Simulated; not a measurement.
The system is CuTe.

```
Te Cu
1.0
     3.15500    0.00000    0.00000
     0.00000    4.09200    0.00000
     0.00000    0.00000    6.95600
Te Cu
2 2
Direct
  0.50000 0.50000 0.77870
  0.00000 0.00000 0.22130
  0.50000 0.00000 0.54730
  0.00000 0.50000 0.45270
```

Base run:

| Item | Value |
| --- | --- |
| Program | unnamed code |
| Functional | PBEsol |
| Potentials or basis | all-electron LAPW, scalar-relativistic |
| Cutoff | 269 eV |
| Density cutoff | 1077 eV |
| Basis error allowed | 0.002 eV/atom |
| k mesh | 8 × 7 × 4 |
| Occupations | fermi-dirac, width 0.05 eV |
| Spin | no spin polarisation |
| Hubbard terms | Cu d U = 6 eV |

Its results: band gap on the k mesh none (metal or under the smearing width); pressure -1.7 GPa; largest force 0.126 eV/Å.

Question: The run is repeated on the same cell with these changes: hubbard terms from Cu d U = 6 eV to Cu d U = 4 eV. What comes out?

Answer: Band gap on the k mesh none (metal or under the smearing width); pressure -2.1 GPa; largest force 0.137 eV/Å.

Caveats: U is the effective U less J, on atomic orbitals that reach past the spheres; this functional lacks dispersion, which binds the layers, so the pressure and a relaxed spacing across them are unreliable; U without spin polarisation on a metal has little footing; the U is typed as a test and isn't derived for this compound.

Not every run made on this cell is shown here.

Timing: two timed runs behind this (inputs of 4 atoms) took 89 s of wall time each, on 2 threads of Intel Xeon at 2.5 GHz (Skylake/Cascade Lake). Launch command: `dft run input.yaml --threads 2 --pin off --max-ram 8192MiB --backend cpu --events-out ev --progress --plain --runs-dir out`. The hosts were shared, so the times are rough. The program was a development build.
